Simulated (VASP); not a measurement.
Crystal: CuI.

```
I Cu
1.0
     4.31000    0.00000    0.00000
    -2.15500    3.73257    0.00000
     0.00000    0.00000    7.09000
I Cu
2 2
Cartesian
  2.1550 1.2442 6.2747
  0.0000 2.4884 2.7296
  2.1550 1.2442 3.5450
  0.0000 2.4884 0.0000
```

Measurements of this composition are mostly on another form, of space group No. 216.

* Program: VASP 6.6.1
* Task: single point
* Functional: PBE
* Potentials or basis: VASP PAW PBE potentials, release 64 (I, Cu)
* Cutoff: 520 eV
* k mesh: 7 × 7 × 4
* Occupations: fermi-dirac, width 0.05 eV
* Spin: no spin polarisation

On this cell: pressure -0.4 GPa; largest force 0.147 eV/Å; band gap on the k mesh 1.12 eV, direct.

The same run follows on a disturbed copy (atoms moved at random, drawn with an rms of 0.05 Å):

```
I Cu
1.0
     4.31000    0.00000    0.00000
    -2.15500    3.73257    0.00000
     0.00000    0.00000    7.09000
I Cu
2 2
Direct
  0.64888 0.31921 0.88776
  0.32416 0.66750 0.38292
  0.66339 0.32588 0.49708
  0.34177 0.67623 0.00209
```

Question: What changes?

Answer: The energy moves by +6.0 meV/atom; pressure -0.2 GPa; largest force 0.433 eV/Å; band gap on the k mesh 1.13 eV, direct.

Forces on the atoms (eV/Å):
```
I    0.120  0.297 -0.292
I    0.105 -0.103 -0.051
Cu  -0.108  0.073  0.198
Cu  -0.117 -0.268  0.145
```

Stress tensor (GPa, compression positive):
```
-0.46 -0.04 -0.19
-0.04  0.75 -0.20
-0.19 -0.20 -0.87
```

Caveats: spin-orbit coupling is left out, which moves the levels of the heavy elements.

Of two timed runs behind this (PBE single point; inputs of 4 atoms), the shorter took 54 s of wall time and the longer 4.2 min, on one MPI rank of Intel Xeon Platinum 8559C (Emerald Rapids). Launch command: `mpirun -np 1 vasp_std > vasp.out`. The hosts were shared, so the times are rough.
